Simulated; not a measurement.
# Stress against strain in YPt₃

```
CELL_PARAMETERS angstrom
4.07610 0.00000 0.00000
0.00000 4.07610 0.00000
0.00000 0.00000 4.07610
ATOMIC_POSITIONS crystal
Y 0.00000 0.00000 0.00000
Pt 0.00000 0.50000 0.50000
Pt 0.50000 0.00000 0.50000
Pt 0.50000 0.50000 0.00000
```

Atoms are numbered in the order listed.

The cell is COD entry 1538851, as deposited and not checked against the literature; nothing was relaxed.

Spin polarisation is left out, and whether a magnetic state lies lower isn't shown here.

Spin–orbit coupling is left out, though it moves levels of the heavy atoms by tenths of an eV or more.

Method: DFT, PBEsol, all-electron LAPW, scalar-relativistic.

Sampling and basis: a Γ-centred 8×8×8 k mesh, Fermi–Dirac smearing of 0.08 eV, basis error target 0.5 meV/atom, no spin polarisation.

The strain is applied along the Cartesian axes of the cell as listed (the other components stay zero). Fractional coordinates are held (clamped ions).

σ is the change of stress from the unstrained cell, whose pressure is -1.71 GPa (positive in compression); in σ tension is positive, so slopes are stress–strain coefficients at that pressure. In a metal the k mesh adds noise.

Only quantities that a quadratic follows smoothly over the whole series are listed; rougher ones are left out.

| εzz | σzz (GPa) | σxx (GPa) |
| --- | --- | --- |
| -0.0200 | -5.53 | -3.24 |
| 0.0000 | 0.00 | 0.00 |
| 0.0100 | 2.52 | 1.44 |
| 0.0200 | 4.88 | 2.78 |

(1) Fit the series and read off the stiffness at zero strain.

(2) One run, at εzz = -0.0100, is withheld. Predict its row.

Answers

(1) Least-squares fits y = p0 + p1 x + p2 x² to the rows give σzz (GPa): p1 = 260, p2 = -810; σxx (GPa): p1 = 150, p2 = -570. So C11 = 260 GPa and C12 = 150 GPa, which gives B = (C11 + 2 C12)/3 = 187 GPa.

(2) The fits give -2.68, -1.56; the run gave -2.68, -1.56.

Timing: 5 timed runs behind this (inputs of 4 atoms) needed 97 s to 3.3 min of wall time each (median 1.8 min), on one thread of Arm Neoverse V1 or Intel Xeon 6975P-C (Granite Rapids). Launch command: `dft run input.yaml --threads 1 --pin off --max-ram 4096MiB --backend cpu --events-out ev --progress --plain --runs-dir out`. The hosts were shared, so the times are rough. The program was a development build.
